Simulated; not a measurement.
**Gradients around a point defect in BP with Ge replacing P**

Defect: Ge replacing P, cell charge -1, 54 atoms; a supercell of BP (zinc blende type, F-43m) built from a structure deposited in the COD, with all atoms left at the host's positions.

Space group F-43m (No. 216); a = 13.6140 Å.

```csv
site,Wyckoff,site symmetry,x,y,z
B1,16e,.3m,0.4167,0.0833,0.4167
B3,24g,2.mm,0.7500,0.0833,0.7500
B5,48h,..m,0.7500,0.9167,0.5833
B14,4d,-43m,0.7500,0.7500,0.7500
B18,16e,.3m,0.0833,0.5833,0.9167
Ge,4a,-43m,0.5000,0.0000,0.5000
P29,48h,..m,0.6667,0.0000,0.6667
P32,16e,.3m,0.8333,0.8333,0.6667
P36,16e,.3m,0.1667,0.6667,0.8333
P42,24f,2.mm,0.0000,0.6667,0.0000
```

One atom of each set is listed; the run and its k-mesh use a cell of 54 atoms with edges of 9.63, 9.63, 9.63 Å.

Level of theory: DFT, PBE, plane waves and PAW, scalar-relativistic, 420 eV cutoff, Γ-centred 3×3×3 k-points, Fermi–Dirac smearing 0.01 eV, cell charge -1.

V_zz is the principal component of the electric field gradient with the largest magnitude, η = (V_xx − V_yy)/V_zz and C_Q = eQV_zz/h.

Moments used: Q(73Ge) = -196.0 mb; Q(11B) = 40.59 mb. A dash for C_Q marks nuclei without such a moment.

(1) List the sites by distance from the defect with their parameters.

## Answers

(1) The run is not spin-polarised.

```
site  atoms alike  distance (Å)  V_zz (10²¹ V/m²)     η  C_Q (MHz)
  Ge            1          0.00              0.00     –          0
  B1            4          1.97             -0.99  0.00     -0.970
 P29           12          3.21             -1.07  0.24          –
  B5           12          3.76             0.063  0.74      0.062
 P42            6          4.54              0.15  0.81          –
  B3            6          4.95              0.12  0.99      0.120
 P36            4          5.56              0.28  0.00          –
 P32            4          5.56              0.23  0.00          –
 B18            4          5.90            -0.018  0.00     -0.017
 B14            1          5.90              0.00     –          0
```

In the pure host every site is cubic and has no gradient, so all of these come from the defect and its images; values under about 0.05 can also be numerical noise.

The impurity has 4 B at 1.97 Å; also 12 P at 3.21 Å.

The defect repeats with the cell of 54 atoms, so it feels its images. B3, P36, P32, B18 and B14 lie about as near to a second image as to the first, so V_zz and η there (zeros too) aren't those beside a lone defect. A uniform background compensates the cell's charge. The neighbours have not yet relaxed around the defect (largest force 1.7 eV/Å), and relaxing can change the values around it severalfold. Where η is near 1 the sign of V_zz means little.

Timing: the run behind this (54 atoms in its input) took 27 s of wall time on one thread of AMD EPYC 9R45 (Zen 5). Command: `dft run input.yaml --threads 1 --pin off --max-ram 3072MiB --backend cpu --events-out ev --progress --plain --runs-dir out`. The machine was shared, and the program was a development build.
